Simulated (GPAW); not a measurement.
# CsO2 (I4/mmm) in GPAW: equation of state

How stiff is CsO2 in PBE, and what volume does it want? The cell is scaled to several volumes.

All numbers are computed with GPAW 26.7.0; they aren't measurements. Logs are shortened: lines on timing, memory, paths and dates and some standing lists are left out, and cuts for length are marked. The log counts tension as positive stress, the text compression.

## (1) The crystal as given

The structure is tetragonal, space group I4/mmm (No. 139). Conventional cell: a = 4.477 Å, b = 4.477 Å, c = 7.350 Å, α = 90.00°, β = 90.00°, γ = 90.00°. Cs (site symmetry 4/mmm) is surrounded by 10 O at 3.08 to 3.22 Å. O (site symmetry 4mm) is surrounded by 1 O at 1.19 Å.

## (2) Equation of state, PBE

File run.py:

```python
from ase import Atoms
from ase.eos import EquationOfState
from ase.io import Trajectory
from ase.units import GPa
from gpaw import GPAW, PW

atoms = Atoms(['Cs', 'O', 'O'],
              cell=[[-2.2385, 2.2385, 3.675],
                    [2.2385, -2.2385, 3.675],
                    [2.2385, 2.2385, -3.675]],
              scaled_positions=[[0.0, 0.0, 0.0],
                                [0.5811, 0.5811, 0.0],
                                [0.4189, 0.4189, 0.0]],
              pbc=True)

traj = Trajectory('eos.traj', 'w')
volumes, energies = [], []
for x in [0.94, 0.96, 0.98, 1.0, 1.02, 1.04, 1.06]:
    a = atoms.copy()
    a.set_cell(atoms.cell * x**(1 / 3), scale_atoms=True)
    calc = GPAW(mode=PW(800),
                xc='PBE',
                kpts={'size': (8, 8, 8), 'gamma': True},
                occupations={'name': 'fermi-dirac', 'width': 0.05},
                nbands=21,
                convergence={'density': 1e-05, 'energy': 1e-05},
                maxiter=150,
                txt=f'eos-{x:.2f}.txt')
    a.calc = calc
    energies.append(a.get_potential_energy(force_consistent=True))
    volumes.append(a.get_volume())
    p = -a.get_stress()[:3].mean() / GPa
    calc.write(f'eos-{x:.2f}.gpw')
    traj.write(a)
    print(f'{x:.2f} {volumes[-1]:10.4f} A^3 {energies[-1]:14.6f} eV {p:9.3f} GPa', flush=True)

v0, e0, B = EquationOfState(volumes, energies, eos='birchmurnaghan').fit()
print(f'V0 = {v0:.4f} A^3, E0 = {e0:.6f} eV, B0 = {B / GPa:.2f} GPa')
```

Potentials or basis: GPAW PAW data sets (gpaw-data 1.2.1), pw.

The run is started by

```console
$ OMP_NUM_THREADS=1 python run.py
```

Log:

```text
__  _  _
 | _ |_)|_||  |
 |__||  | ||/\| - 26.7.0

Input parameters:
  mode=PW(ecut=800.0),
  convergence={'density': 1e-05, 'energy': 1e-05},
  kpts=MonkhorstPack(size=(8, 8, 8), gamma=True),
  maxiter=150,
  nbands=21,
  occupations=Occupations(name='fermi-dirac', width=0.05),
  xc=XC(name='PBE')

Diagonalizing LCAO Hamiltonian
Converting LCAO to pw mode

       O

       O

       Cs

Atoms  # Å, Bohr magnetons
|   | symbol |         x |         y |        z |    initial magnetic moments |
|---|--------|-----------|-----------|----------|-----------------------------|
| 0 |     Cs |  0.000000 |  0.000000 | 0.000000 | ( 0.0000,  0.0000,  0.0000) |
| 1 |      O | -0.000000 |  0.000000 | 4.183896 | ( 0.0000,  0.0000,  0.0000) |
| 2 |      O |  0.000000 | -0.000000 | 3.016062 | ( 0.0000,  0.0000,  0.0000) |

Unit cell  # Å
| periodic |         x |         y |         z |  lengths |     angles |
|----------|-----------|-----------|-----------|----------|------------|
|      yes | -2.192804 |  2.192804 |  3.599979 | 4.751486 | 125.032318 |
|      yes |  2.192804 | -2.192804 |  3.599979 | 4.751486 | 125.032318 |
|      yes |  2.192804 |  2.192804 | -3.599979 | 4.751486 |  81.484509 |

Number of symmetries: 16
Symmetry operations  # r_c * U_cc + t_c -> r_c
|    | kind |            matrix            |
|----|------|------------------------------|
|  0 |  σ   |  1, 1, 1,  0, 0,-1,  0,-1, 0 |
|  1 |  C4  |  1, 1, 1,  0, 0,-1, -1, 0, 0 |
|  2 |  E   |  1, 0, 0,  0, 1, 0,  0, 0, 1 |
|  3 |  σ   |  1, 0, 0,  0, 1, 0, -1,-1,-1 |
|  4 |  σ   |  0, 1, 0,  1, 0, 0,  0, 0, 1 |
|  5 |  C2  |  0, 1, 0,  1, 0, 0, -1,-1,-1 |
|  6 |  C2  |  0, 0, 1, -1,-1,-1,  1, 0, 0 |
|  7 |  S4  |  0, 0, 1, -1,-1,-1,  0, 1, 0 |
|  8 |  C4  |  0, 0,-1,  1, 1, 1,  0,-1, 0 |
|  9 |  σ   |  0, 0,-1,  1, 1, 1, -1, 0, 0 |
| 10 |  σ   |  0,-1, 0, -1, 0, 0,  1, 1, 1 |
| 11 |  C2  |  0,-1, 0, -1, 0, 0,  0, 0,-1 |
| 12 |  C2  | -1, 0, 0,  0,-1, 0,  1, 1, 1 |
| 13 |  i   | -1, 0, 0,  0,-1, 0,  0, 0,-1 |
| 14 |  S4  | -1,-1,-1,  0, 0, 1,  1, 0, 0 |
| 15 |  C2  | -1,-1,-1,  0, 0, 1,  0, 1, 0 |

BZ-sampling:
  Number of BZ points: 512
  Number of IBZ points: 59

  Monkhorst-Pack size: [8, 8, 8]
  Monkhorst-Pack shift: [0.0625, 0.0625, 0.0625]

K-points  # in reciprocal-cell coordinates
|     |                                coordinates |     weight |
|-----|--------------------------------------------|------------|
|   0 | (  0.00000000,   0.00000000,   0.00000000) | 0.00195312 |
|   1 | (  0.12500000,  -0.12500000,   0.00000000) | 0.00781250 |
|   2 | (  0.12500000,  -0.12500000,   0.12500000) | 0.00781250 |
|   3 | (  0.12500000,   0.00000000,   0.00000000) | 0.01562500 |
|   4 | (  0.12500000,   0.12500000,  -0.12500000) | 0.00390625 |
|   5 | (  0.25000000,  -0.25000000,   0.00000000) | 0.00781250 |
|   6 | (  0.25000000,  -0.25000000,   0.12500000) | 0.01562500 |
|   7 | (  0.25000000,  -0.25000000,   0.25000000) | 0.00781250 |
|   8 | (  0.25000000,  -0.12500000,   0.00000000) | 0.03125000 |
|   9 | (  0.25000000,  -0.12500000,   0.12500000) | 0.01562500 |
| ... |                                            |            |
|  58 | (  0.50000000,   0.50000000,   0.50000000) | 0.00195312 |

Plane wave coefficients: 3584
Cutoff: 800.0 eV

Spin-components: 1 (collinear spins)
Bands:           21
Projectors:      15
Spin-degeneracy: 2
Datatype:        complex128

Parallelization:
  kpt:    1
  domain: 1
  band:   1

Density:
  Valence electrons: 21.0
  Components: 1
  Grid points: [32 32 32]
  Charge: 0.0  # |e|

Potential:
  Grid points: [32 32 32]

species:
  Cs:
    name:    Caesium
    Z:       55.0
    valence: 9
    core:    46
    charge:  0.0  # [|e|]
    compensation charges:
      type: gauss
      rc: 0.33  # [Å]
      lmax: 2
    cutoffs:
      filter: 2.06  # [Å]
      core: 2.51  # [Å]
    projectors
    | kind |    occ | energy [eV] | rcut [Å] |
    |------|--------|-------------|----------|
    |   5s |  2.000 |     -26.706 |    1.164 |
    |   6s |  1.000 |      -2.085 |    1.164 |
    |   5p |  6.000 |     -13.523 |    1.058 |
    |    p |        |      13.688 |    1.058 |
    |    d |        |       0.000 |    1.058 |

    Using partial waves for Cs as LCAO basis

  O:
    name:    Oxygen
    Z:       8.0
    valence: 6
    core:    2
    charge:  0.0  # [|e|]
    compensation charges:
      type: gauss
      rc: 0.21  # [Å]
      lmax: 2
    cutoffs:
      filter: 1.17  # [Å]
      core: 0.83  # [Å]
    projectors
    | kind |    occ | energy [eV] | rcut [Å] |
    |------|--------|-------------|----------|
    |   2s |  2.000 |     -23.961 |    0.688 |
    |   2p |  4.000 |      -9.029 |    0.598 |
    |    s |        |       3.251 |    0.688 |
    |    p |        |      18.182 |    0.598 |
    |    d |        |       0.000 |    0.619 |

    Using partial waves for O as LCAO basis

Reference energy: -215881.781088  # eV

eigensolver:
  PPCG
  Converge bands: occupied
  niter=2

density mixing:
  MSR1-Mixer
  Pratt-step length: 0.05
  Maximum mixing coefficient: 0.75
  Old densities: 10
  SVD Regularization: 0.005
  Good broyden scale: 1.0
  Trust region scale: 1.0
  Backstep threshold: 4.0
  History deletion threshold: 6.0
  Fourier metric: weight=20.0, sigma=0.015

occupation numbers:
  Fermi-Dirac:
    width: 0.0500  # eV

poisson solver:
  ecut: 6400.0  # eV

xc functional:
  name: PBE with 2 nearest neighbor stencil

convergence criteria:
- Maximum integral of absolute [dens]ity change: 1e-05 electrons / valence electron
- Maximum [total energy] change in last 3 cyles: 1e-05 eV / valence electron
- Maximum integral of absolute [eigenst]ate change: 4e-08 eV^2 / valence electron
maximum number of iterations: 150

SCF iterations
|iter     | |      energy | eigst |  dens |
|---------|-|-------------|-------|-------|
|iter:   1| |  -13.526927 | +0.32 |       |
|iter:   2| |  -13.421361 | -1.45 | -1.10 |
|iter:   3| |  -12.828106 | -1.69 | -1.16 |
|iter:   4| |  -12.789696 | -2.45 | -1.56 |
|iter:   5| |  -12.792107 | -3.75 | -2.05 |
|iter:   6| |  -12.792258 | -5.13 | -2.92 |
|iter:   7| |  -12.792273c| -6.14 | -3.43 |
|iter:   8| |  -12.792275c| -7.29 | -4.25 |
|iter:   9| |  -12.792274c| -8.22c| -4.72 |
|iter:  10| |  -12.792274c| -8.65c| -5.44c|

Converged in 10 steps
Energy contributions relative to reference atoms: (reference = -215881.781088)

Energy contributions:
  Kinetic:          29.577804
  Coulomb:         -24.973753
  Zero:              0.393401
  External:          0.000000
  Xc:              -17.759090
  Entropy:          -0.061274
  Spinorbit:         0.000000
  ----------------------------
  Free energy:     -12.822911
  Extrapolated:    -12.792274

dipole moment: (-24.630708, -24.630708, -0.034630)  # |e|*Ang

Fermi level: 4.671
Eigenvalues  # (at kpt = [0.000, 0.000, 0.000])
| band index |      eig [eV] | occ [0-2] |
|------------|---------------|-----------|
|          0 |       -22.956 |     2.000 |
|        ... |               |           |
|          3 |        -4.136 |     2.000 |
|          4 |        -4.136 |     2.000 |
|          5 |        -3.540 |     2.000 |
|          6 |        -3.419 |     2.000 |
|          7 |        -2.366 |     2.000 |
|          8 |        -2.366 |     2.000 |
[... 8 lines left out ...]
|         17 |        12.948 |     0.000 |
|         18 |        15.899 |     0.000 |
|        ... |               |           |
|         20 |        19.234 |     0.000 |

No gap
No difference between direct/indirect transitions

Stress tensor  # eV/Ang^3
|         x |         y |         z |
|-----------|-----------|-----------|
| -0.005600 |  0.000000 |  0.000000 |
|  0.000000 | -0.005600 | -0.000000 |
|  0.000000 | -0.000000 | -0.197943 |

# Writing to eos-0.94.gpw (mode='')
```

It took 10 min on 1 thread of Arm Neoverse V1, shared host; peak memory 0.49 GiB.

Results:

| Quantity | Value |
| --- | --- |
| Equilibrium volume | outside the volumes run |

Energy against volume, from the lowest point:
```tsv
volume (Å³/atom)	energy (meV/atom)
23.080	144.22
23.571	111.72
24.062	83.03
24.553	57.79
25.044	35.72
25.535	16.58
26.027	0.00
```
